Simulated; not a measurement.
A run of the program is set up as follows.

File input.yaml:

```yaml
crystal:
  lattice:
    - [3.9012, 0.0, 0.0]
    - [0.0, 3.9012, 0.0]
    - [0.0, 0.0, 3.9012]
  atoms:
    - { symbol: Ta, position: [0.0, 0.0, 0.0] }
    - { symbol: F, position: [0.0, 0.0, 0.5] }
    - { symbol: F, position: [0.0, 0.5, 0.0] }
    - { symbol: F, position: [0.5, 0.0, 0.0] }
kpoints:
  mp_grid: { grid: [4, 4, 4] }
scf:
  occupations: { method: fermi_dirac, width: 0.03 }
hamiltonian:
  xc: pbesol
  pseudopotentials: { kind: all_electron, lapw: { basis_error: 0.002 } }
output:
  forces: true
  stress: true
  eigenvalues: true
```

Potentials or basis: all-electron LAPW, scalar-relativistic.

Launch:

```sh
$ dft run input.yaml --threads 2 --pin off --max-ram 8192MiB --backend cpu --events-out ev --progress --plain --runs-dir out
```

(1) Estimate the pressure.

(2) Predict the band gap on the k mesh.

## Answers

(1) 20.5 GPa.

(2) none (metal or under the smearing width).

Caveat: the k mesh is coarse (spacing up to 0.40 Å⁻¹), so the values aren't converged; so large a pressure means that the cell lies far from this level's equilibrium, or that cutoff or potentials fall short.

The PBEsol single point behind this (4 atoms in its input) took 7.7 s on 2 threads of Arm Neoverse V2, with a peak memory of 0.37 GiB. The host was shared, and the program was a development build.
